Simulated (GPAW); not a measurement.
# MgO (Fm-3m) in GPAW: further runs

Runs on MgO. Level: PBE. Tasks: single point.

Program: GPAW 26.7.0. These are calculated values, not measurements. Logs are shortened: lines on timing, memory, paths and dates and some standing lists are left out, and cuts for length are marked. The log counts tension as positive stress, the text compression.

**Measured values to compare with.**

From “Electronic structure of alkaline earth and post-transition metal oxides”, 2009, arxiv:0908.1581, for a bulk crystal of MgO: band gap 7.83 eV.

The runs below are set against these values where they give the same quantity.

## (1) Starting point

Symmetry: Fm-3m, No. 225, cubic system. The conventional cell has a = 4.194 Å, b = 4.194 Å, c = 4.194 Å, α = 90.00°, β = 90.00°, γ = 90.00°. Mg (site symmetry m-3m) has 6 O at 2.10 Å as nearest neighbours. O (site symmetry m-3m) has 6 Mg at 2.10 Å as nearest neighbours.

The cell is a database's computed one.

## (2) Single point, PBE

The input, run.py:

```python
from ase import Atoms
from ase.dft.bandgap import bandgap
from ase.io import write
from ase.units import GPa
from gpaw import GPAW, PW

atoms = Atoms(['Mg', 'O'],
              cell=[[0.0, 2.0970013927, 2.0970013927],
                    [2.0970013927, 0.0, 2.0970013927],
                    [2.0970013927, 2.0970013927, 0.0]],
              scaled_positions=[[0.0, 0.0, 0.0],
                                [0.5, 0.5, 0.5]],
              pbc=True)

calc = GPAW(mode=PW(600),
            xc='PBE',
            kpts={'size': (9, 9, 9), 'gamma': True},
            occupations={'name': 'fermi-dirac', 'width': 0.05},
            nbands=16,
            maxiter=120,
            txt='gpaw.txt')
atoms.calc = calc
energy = atoms.get_potential_energy()
forces = atoms.get_forces()
stress = atoms.get_stress()
calc.write('gs.gpw')
write('result.traj', atoms)
print(f'Energy: {energy:.6f} eV')
print('Forces (eV/A):')
print(forces.round(4))
print('Stress (GPa):', (stress / GPa).round(3))
print('Fermi level:', round(calc.get_fermi_level(), 4), 'eV')
print(f'Gap: {bandgap(calc)[0]:.4f} eV, direct: {bandgap(calc, direct=True)[0]:.4f} eV')
```

Potentials or basis: GPAW PAW data sets (gpaw-data 1.2.1), pw.

Run with:

```
$ OMP_NUM_THREADS=1 python run.py
```

gpaw.txt:

```text
__  _  _
 | _ |_)|_||  |
 |__||  | ||/\| - 26.7.0

Input parameters:
  mode=PW(ecut=600.0),
  kpts=MonkhorstPack(size=(9, 9, 9), gamma=True),
  maxiter=120,
  nbands=16,
  occupations=Occupations(name='fermi-dirac', width=0.05),
  xc=XC(name='PBE')

Diagonalizing LCAO Hamiltonian
Converting LCAO to pw mode

              O

       Mg

Atoms  # Å, Bohr magnetons
|   | symbol |        x |        y |        z |    initial magnetic moments |
|---|--------|----------|----------|----------|-----------------------------|
| 0 |     Mg | 0.000000 | 0.000000 | 0.000000 | ( 0.0000,  0.0000,  0.0000) |
| 1 |      O | 2.097001 | 2.097001 | 2.097001 | ( 0.0000,  0.0000,  0.0000) |

Unit cell  # Å
| periodic |        x |        y |        z |  lengths |    angles |
|----------|----------|----------|----------|----------|-----------|
|      yes | 0.000000 | 2.097001 | 2.097001 | 2.965608 | 60.000000 |
|      yes | 2.097001 | 0.000000 | 2.097001 | 2.965608 | 60.000000 |
|      yes | 2.097001 | 2.097001 | 0.000000 | 2.965608 | 60.000000 |

Number of symmetries: 48
Symmetry operations  # r_c * U_cc + t_c -> r_c
|    | kind |            matrix            |
|----|------|------------------------------|
|  0 |  σ   |  1, 0, 0,  1, 0,-1,  1,-1, 0 |
|  1 |  C2  |  1, 0, 0,  1,-1, 0,  1, 0,-1 |
|  2 |  E   |  1, 0, 0,  0, 1, 0,  0, 0, 1 |
|  3 |  σ   |  1, 0, 0,  0, 0, 1,  0, 1, 0 |
|  4 |  C4  |  1, 0,-1,  1, 0, 0,  1,-1, 0 |
|  5 |  S6  |  1, 0,-1,  1,-1, 0,  1, 0, 0 |
|  6 |  σ   |  1, 0,-1,  0, 1,-1,  0, 0,-1 |
|  7 |  C3  |  1, 0,-1,  0, 0,-1,  0, 1,-1 |
|  8 |  S6  |  1,-1, 0,  1, 0, 0,  1, 0,-1 |
|  9 |  C4  |  1,-1, 0,  1, 0,-1,  1, 0, 0 |
| 10 |  C3  |  1,-1, 0,  0,-1, 1,  0,-1, 0 |
| 11 |  σ   |  1,-1, 0,  0,-1, 0,  0,-1, 1 |
| 12 |  σ   |  0, 1, 0,  1, 0, 0,  0, 0, 1 |
| 13 |  C4  |  0, 1, 0,  0, 1,-1, -1, 1, 0 |
| 14 |  C3  |  0, 1, 0,  0, 0, 1,  1, 0, 0 |
| 15 |  S6  |  0, 1, 0, -1, 1, 0,  0, 1,-1 |
| 16 |  C2  |  0, 1,-1,  1, 0,-1,  0, 0,-1 |
| 17 |  σ   |  0, 1,-1,  0, 1, 0, -1, 1, 0 |
| 18 |  S4  |  0, 1,-1,  0, 0,-1,  1, 0,-1 |
| 19 |  C4  |  0, 1,-1, -1, 1, 0,  0, 1, 0 |
| 20 |  C3  |  0, 0, 1,  1, 0, 0,  0, 1, 0 |
| 21 |  σ   |  0, 0, 1,  0, 1, 0,  1, 0, 0 |
| 22 |  S6  |  0, 0, 1,  0,-1, 1, -1, 0, 1 |
| 23 |  C4  |  0, 0, 1, -1, 0, 1,  0,-1, 1 |
| 24 |  S4  |  0, 0,-1,  1, 0,-1,  0, 1,-1 |
| 25 |  C3  |  0, 0,-1,  0, 1,-1,  1, 0,-1 |
| 26 |  C2  |  0, 0,-1,  0,-1, 0, -1, 0, 0 |
| 27 |  S6  |  0, 0,-1, -1, 0, 0,  0,-1, 0 |
| 28 |  S4  |  0,-1, 1,  1,-1, 0,  0,-1, 0 |
| 29 |  C4  |  0,-1, 1,  0, 0, 1, -1, 0, 1 |
| 30 |  C2  |  0,-1, 1,  0,-1, 0,  1,-1, 0 |
| 31 |  σ   |  0,-1, 1, -1, 0, 1,  0, 0, 1 |
| 32 |  C3  |  0,-1, 0,  1,-1, 0,  0,-1, 1 |
| 33 |  S6  |  0,-1, 0,  0, 0,-1, -1, 0, 0 |
| 34 |  S4  |  0,-1, 0,  0,-1, 1,  1,-1, 0 |
| 35 |  C2  |  0,-1, 0, -1, 0, 0,  0, 0,-1 |
| 36 |  C2  | -1, 1, 0,  0, 1, 0,  0, 1,-1 |
| 37 |  S6  | -1, 1, 0,  0, 1,-1,  0, 1, 0 |
| 38 |  S4  | -1, 1, 0, -1, 0, 1, -1, 0, 0 |
| 39 |  C3  | -1, 1, 0, -1, 0, 0, -1, 0, 1 |
| 40 |  S6  | -1, 0, 1,  0, 0, 1,  0,-1, 1 |
| 41 |  C2  | -1, 0, 1,  0,-1, 1,  0, 0, 1 |
| 42 |  C3  | -1, 0, 1, -1, 1, 0, -1, 0, 0 |
| 43 |  S4  | -1, 0, 1, -1, 0, 0, -1, 1, 0 |
| 44 |  C2  | -1, 0, 0,  0, 0,-1,  0,-1, 0 |
| 45 |  i   | -1, 0, 0,  0,-1, 0,  0, 0,-1 |
| 46 |  σ   | -1, 0, 0, -1, 1, 0, -1, 0, 1 |
| 47 |  C2  | -1, 0, 0, -1, 0, 1, -1, 1, 0 |

BZ-sampling:
  Number of BZ points: 729
  Number of IBZ points: 35

  Monkhorst-Pack size: [9, 9, 9]
  Monkhorst-Pack shift: [0, 0, 0]

K-points  # in reciprocal-cell coordinates
|     |                                coordinates |     weight |
|-----|--------------------------------------------|------------|
|   0 | (  0.00000000,   0.00000000,   0.00000000) | 0.00137174 |
|   1 | (  0.11111111,   0.11111111,   0.00000000) | 0.00823045 |
|   2 | (  0.11111111,   0.11111111,   0.11111111) | 0.01097394 |
|   3 | (  0.22222222,   0.11111111,   0.11111111) | 0.01646091 |
|   4 | (  0.22222222,   0.22222222,   0.00000000) | 0.00823045 |
|   5 | (  0.22222222,   0.22222222,   0.11111111) | 0.03292181 |
|   6 | (  0.22222222,   0.22222222,   0.22222222) | 0.01097394 |
|   7 | (  0.33333333,   0.22222222,   0.11111111) | 0.03292181 |
|   8 | (  0.33333333,   0.22222222,   0.22222222) | 0.03292181 |
|   9 | (  0.33333333,   0.33333333,  -0.33333333) | 0.01646091 |
| ... |                                            |            |
|  34 | (  0.44444444,   0.44444444,   0.44444444) | 0.01097394 |

Plane wave coefficients: 625
Cutoff: 600.0 eV

Spin-components: 1 (collinear spins)
Bands:           16
Projectors:      10
Spin-degeneracy: 2
Datatype:        complex128

Parallelization:
  kpt:    1
  domain: 1
  band:   1

Density:
  Valence electrons: 16.0
  Components: 1
  Grid points: [18 18 18]
  Charge: 0.0  # |e|

Potential:
  Grid points: [18 18 18]

species:
  Mg:
    name:    Magnesium
    Z:       12.0
    valence: 10
    core:    2
    charge:  0.0  # [|e|]
    compensation charges:
      type: gauss
      rc: 0.33  # [Å]
      lmax: 2
    cutoffs:
      filter: 1.86  # [Å]
      core: 0.54  # [Å]
    projectors
    | kind |    occ | energy [eV] | rcut [Å] |
    |------|--------|-------------|----------|
    |   2s |  2.000 |     -79.840 |    1.090 |
    |   3s |  2.000 |      -4.705 |    1.090 |
    |   2p |  6.000 |     -46.613 |    1.085 |
    |   3p |  0.000 |      -1.330 |    1.085 |
    |    d |        |       0.000 |    1.037 |

    Using partial waves for Mg as LCAO basis

  O:
    name:    Oxygen
    Z:       8.0
    valence: 6
    core:    2
    charge:  0.0  # [|e|]
    compensation charges:
      type: gauss
      rc: 0.21  # [Å]
      lmax: 2
    cutoffs:
      filter: 1.17  # [Å]
      core: 0.83  # [Å]
    projectors
    | kind |    occ | energy [eV] | rcut [Å] |
    |------|--------|-------------|----------|
    |   2s |  2.000 |     -23.961 |    0.688 |
    |   2p |  4.000 |      -9.029 |    0.598 |
    |    s |        |       3.251 |    0.688 |
    |    p |        |      18.182 |    0.598 |
    |    d |        |       0.000 |    0.619 |

    Using partial waves for O as LCAO basis

Reference energy: -7490.497190  # eV

eigensolver:
  PPCG
  Converge bands: occupied
  niter=2

density mixing:
  MSR1-Mixer
  Pratt-step length: 0.05
  Maximum mixing coefficient: 0.75
  Old densities: 10
  SVD Regularization: 0.005
  Good broyden scale: 1.0
  Trust region scale: 1.0
  Backstep threshold: 4.0
  History deletion threshold: 6.0
  Fourier metric: weight=20.0, sigma=0.015

occupation numbers:
  Fermi-Dirac:
    width: 0.0500  # eV

poisson solver:
  ecut: 4800.0  # eV

xc functional:
  name: PBE with 2 nearest neighbor stencil

convergence criteria:
- Maximum [total energy] change in last 3 cyles: 0.0005 eV / valence electron
- Maximum integral of absolute [dens]ity change: 0.0001 electrons / valence electron
- Maximum integral of absolute [eigenst]ate change: 4e-08 eV^2 / valence electron
maximum number of iterations: 120

SCF iterations
|iter     | |      energy | eigst |  dens |
|---------|-|-------------|-------|-------|
|iter:   1| |  -13.414550 | +0.09 |       |
|iter:   2| |  -13.064171 | -2.16 | -0.99 |
|iter:   3| |  -12.100738 | -1.41 | -1.04 |
|iter:   4| |  -12.105890 | -3.12 | -1.59 |
|iter:   5| |  -12.111139 | -3.09 | -1.85 |
|iter:   6| |  -12.111199c| -5.34 | -3.01 |
|iter:   7| |  -12.111218c| -6.22 | -3.39 |
|iter:   8| |  -12.111218c| -8.01c| -4.39c|

Converged in 8 steps
Energy contributions relative to reference atoms: (reference = -7490.497190)

Energy contributions:
  Kinetic:          12.536381
  Coulomb:         -10.341534
  Zero:              0.109118
  External:          0.000000
  Xc:              -14.415183
  Entropy:          -0.000000
  Spinorbit:         0.000000
  ----------------------------
  Free energy:     -12.111218
  Extrapolated:    -12.111218

dipole moment: (-6.014515, -6.014515, -6.014515)  # |e|*Ang

Fermi level: 5.940
Eigenvalues  # (at kpt = [0.000, 0.000, 0.000])
| band index |      eig [eV] | occ [0-2] |
|------------|---------------|-----------|
|          0 |       -67.345 |     2.000 |
|          1 |       -34.088 |     2.000 |
|          2 |       -34.088 |     2.000 |
|          3 |       -34.088 |     2.000 |
|          4 |       -12.282 |     2.000 |
|          5 |         5.013 |     2.000 |
[... 8 lines left out ...]
|         14 |        26.674 |     0.000 |
|         15 |        29.621 |     0.000 |

Gap: 4.886 eV
Transition (v -> c):
  (s=0, k=0, n=7, [0.00, 0.00, 0.00]) -> (s=0, k=0, n=8, [0.00, 0.00, 0.00])
No difference between direct/indirect transitions

Forces  # eV/Ang
|       x |        y |        z |
|---------|----------|----------|
| 0.00000 | -0.00000 | -0.00000 |  # Mg   0
| 0.00000 | -0.00000 |  0.00000 |  # O    1

Stress tensor  # eV/Ang^3
|         x |         y |         z |
|-----------|-----------|-----------|
| -0.012086 | -0.000000 | -0.000000 |
| -0.000000 | -0.012086 |  0.000000 |
| -0.000000 |  0.000000 | -0.012086 |

# Writing to gs.gpw (mode='')
```

Wall time 4.6 s (1 thread of AMD EPYC 9R45 (Zen 5), shared host); peak memory 0.14 GiB.

Results:

```yaml
Free_energy: -12.1112 eV
Pressure: 1.9 GPa
Band_gap_on_the_k_mesh: 4.89 eV, direct
```

Levels at points of the mesh, in eV from the valence-band top:
| k point | band 6 | band 7 | band 8 | band 9 | band 10 | band 11 |
| --- | --- | --- | --- | --- | --- | --- |
| (0.00, 0.00, 0.00) | 0.00 | 0.00 | 0.00 | 4.89 | 15.90 | 15.90 |

Caveat: the cutoff is short for stress and forces, so pressures can be off by a GPa or more.

## (3) Single point, PBE

The input, run.py:

```python
from ase.dft.bandgap import bandgap
from ase.io import read, write
from ase.units import GPa
from gpaw import GPAW, PW

atoms = read('MgO.cif')

calc = GPAW(mode=PW(400),
            xc='PBE',
            kpts={'size': (9, 9, 9), 'gamma': True},
            occupations={'name': 'fermi-dirac', 'width': 0.05},
            nbands=16,
            convergence={'density': 1e-05, 'energy': 1e-05},
            maxiter=80,
            txt='gpaw.txt')
atoms.calc = calc
energy = atoms.get_potential_energy()
forces = atoms.get_forces()
stress = atoms.get_stress()
calc.write('gs.gpw')
write('result.traj', atoms)
print(f'Energy: {energy:.6f} eV')
print('Forces (eV/A):')
print(forces.round(4))
print('Stress (GPa):', (stress / GPa).round(3))
print('Fermi level:', round(calc.get_fermi_level(), 4), 'eV')
print(f'Gap: {bandgap(calc)[0]:.4f} eV, direct: {bandgap(calc, direct=True)[0]:.4f} eV')
```

The input, MgO.cif:

```cif
data_MgO
_cell_length_a 2.96560781
_cell_length_b 2.96560781
_cell_length_c 2.96560781
_cell_angle_alpha 60.00000000
_cell_angle_beta 60.00000000
_cell_angle_gamma 60.00000000
_space_group_name_H-M_alt 'P1'
_space_group_name_Hall 'P 1'
_space_group_IT_number 1
loop_
_space_group_symop_operation_xyz
'x,y,z'
loop_
_atom_site_label
_atom_site_type_symbol
_atom_site_symmetry_multiplicity
_atom_site_Wyckoff_symbol
_atom_site_fract_x
_atom_site_fract_y
_atom_site_fract_z
_atom_site_occupancy
Mg1 Mg 1 a 0.0000000000 0.0000000000 0.0000000000 1
O1 O 1 a 0.5000000000 0.5000000000 0.5000000000 1
```

Potentials or basis: GPAW PAW data sets (gpaw-data 1.2.1), pw.

Run with:

```
$ OMP_NUM_THREADS=1 python run.py
```

It took 5.7 s on 1 thread of Arm Neoverse V1, shared host; peak memory 0.12 GiB.

These settings aren't checked as converged: the numbers below hold their error.

Results:

```yaml
Free_energy: -10.2838 eV
Pressure: -54.7 GPa
Band_gap_on_the_k_mesh: 4.72 eV, direct
```

Caveat: the cutoff is short for stress and forces, so pressures can be off by a GPa or more; the pressure on the cell as given is tens of GPa.

## (4) How close it comes

Step 2. Against the measured gap of MgO, 7.83 eV (quoted in “Electronic structure of alkaline earth and post-transition metal oxides”, 2009, arxiv:0908.1581), the calculated 4.89 eV is off by -2.94 eV. The value is that of PBE, without temperature or zero-point motion. Semilocal functionals fall short of measured gaps as a rule. The cell is a database's relaxed one, not the measured one, which moves gaps too.
